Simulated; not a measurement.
**Structures of Na₂Au: which is lowest?**

Plane-wave DFT with scalar-relativistic PAW potentials, cutoff 420 eV, Γ-centred meshes chosen by cell and gap, Gaussian smearing with energies taken to zero width. Every cell was relaxed (cell and atoms) in a run of its own, within the symmetry of its start. Functional: PBE.

Relaxed structures (starts from databases or built by putting these elements on another compound's sites):
A. I4/mcm, 6 atoms in the computed cell, a = 7.363 Å, c = 5.705 Å; sites (symmetry × multiplicity) Na m.2m × 8, Au 422 × 4; start: database
B. Fm-3m, 3 atoms in the computed cell, a = 7.045 Å; sites (symmetry × multiplicity) Na -43m × 8, Au m-3m × 4; start: built
C. P6/mmm, 3 atoms in the computed cell, a = 5.065 Å, c = 2.981 Å; sites (symmetry × multiplicity) Na -6m2 × 2, Au 6/mmm × 1; start: built
D. I4_1/amd, 6 atoms in the computed cell, a = 5.844 Å, c = 10.975 Å; sites (symmetry × multiplicity) Na 2mm. × 8, Au -4m2 × 4; start: built
E. Pn-3m, 6 atoms in the computed cell, a = 6.440 Å; sites (symmetry × multiplicity) Na .-3m × 4, Au -43m × 2; start: built

**Question.** Rank them by energy. Could pressure change the order?

**Answer.**
```csv
structure,group,E − E(lowest) (meV/atom),V (Å³/atom),gap on mesh (eV)
A,I4/mcm,0.0,25.77,0.00
C,P6/mmm,87,22.07,0.00
B,Fm-3m,94,29.14,0.00
D,I4_1/amd,146,31.23,0.00
E,Pn-3m,371,44.51,0.00
```

A is lowest, 87 meV/atom under C. C is denser by 3.70 Å³/atom, so pressure favours it: ΔE/ΔV, with ΔE in eV and 1 eV/Å³ = 160.2 GPa, gives about 3.8 GPa for equal enthalpy if both cells were rigid, a rough figure since the two compress differently. Other structures may lie lower than all of these, and vibrations aren't counted.

Spin-orbit coupling is left out, which matters for the bands of heavy elements.

Cost: 5 timed runs behind this (PBE cell relaxation; inputs of 3 to 6 atoms) needed 32 s to 2.3 min of wall time each (median 61 s), on one thread of Intel Xeon Platinum 8259CL (Skylake/Cascade Lake) or Intel Xeon Platinum 8375C (Ice Lake). Launch command: `dft run input.yaml --threads 1 --pin off --max-ram 2560MiB --backend cpu --events-out ev --progress --plain --runs-dir out`. The hosts were shared, so the times are rough. The program was a development build.
